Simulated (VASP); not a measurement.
The system is ScS.

```
Sc S
1.0
     0.00000    2.58300    2.58300
     2.58300    0.00000    2.58300
     2.58300    2.58300    0.00000
Sc S
1 1
Direct
  0.50000 0.50000 0.50000
  0.00000 0.00000 0.00000
```

- Program: VASP 6.6.1
- Task: relaxation of cell and atoms
- Functional: revPBE
- Potentials or basis: VASP PAW PBE potentials, release 64 (Sc_sv, S)
- Cutoff: 600 eV
- k mesh: 9 × 9 × 9
- Occupations: fermi-dirac, width 0.05 eV
- Spin: no spin polarisation

At the start: pressure 5.6 GPa; volume 17.23 Å³/atom.

Problem. Where does the relaxation end?

Solution. Over 3 steps the energy falls by 15.6 meV/atom and the volume is 18.17 Å³/atom (+5.5 %); space group Fm-3m (No. 225, to 0.05 Å).

The path:
```tsv
step	energy change (eV)	largest force (eV/Å)	pressure (GPa)	volume (Å³)
1	0.0000	0.0000	5.56	34.47
2	-0.0204	0.0000	-2.82	37.54
3	-0.0312	0.0000	0.00	36.35
```

Final structure:
```
Sc S
1.0
     0.00000    2.62919    2.62919
     2.62919    0.00000    2.62919
     2.62919    2.62919    0.00000
Sc S
1 1
Cartesian
  2.6292 2.6292 2.6292
  0.0000 0.0000 0.0000
```

Caveat: the PAW data sets were made with another functional, which shifts forces and pressure a little.

Time and hardware: the revPBE cell relaxation behind this (2 atoms in its input) took 23 s on one MPI rank of Intel Xeon 6975P-C (Granite Rapids). Launch command: `mpirun -np 1 vasp_std > vasp.out`. The host was shared with other jobs.
